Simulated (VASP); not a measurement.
A run of VASP 6.6.1:

The input INCAR:

```
ALGO = Normal
EDIFF = 1E-7
ENCUT = 520
GGA = PS
ISIF = 2
ISMEAR = -1
LASPH = True
LCHARG = False
LREAL = False
LWAVE = False
NBANDS = 16
NELM = 60
PREC = Accurate
SIGMA = 0.05
```

Contents of KPOINTS:

```
k-points
0
Gamma
  10 10 10
```

POSCAR

```
HgTe
1.0
   -3.0456030000      3.0456030000      1.5594100000
    3.0456030000     -3.0456030000      1.5594100000
    3.0456030000      3.0456030000     -1.5594100000
Hg Te
1 1
Direct
    0.7586440000      0.2543250000      0.5043020000
   -0.0049470000     -0.0030370000     -0.0017520000
```

Potentials or basis: VASP PAW PBE potentials, release 64 (Hg, Te).

Command:

```console
$ cat potpaw_PBE.64/Hg/POTCAR potpaw_PBE.64/Te/POTCAR > POTCAR
$ mpirun -np 1 vasp_std > vasp.out
```

Hardware: 1 thread of Intel(R) Xeon(R) 6975P-C (Granite Rapids) (shared host).

**Question.** How long does it take, and how much memory?

**Answer.** It took 2.5 min on 1 thread of Intel(R) Xeon(R) 6975P-C (Granite Rapids) (shared host), peak memory 0.58 GiB. Counts: scf iterations 12, k points 504.
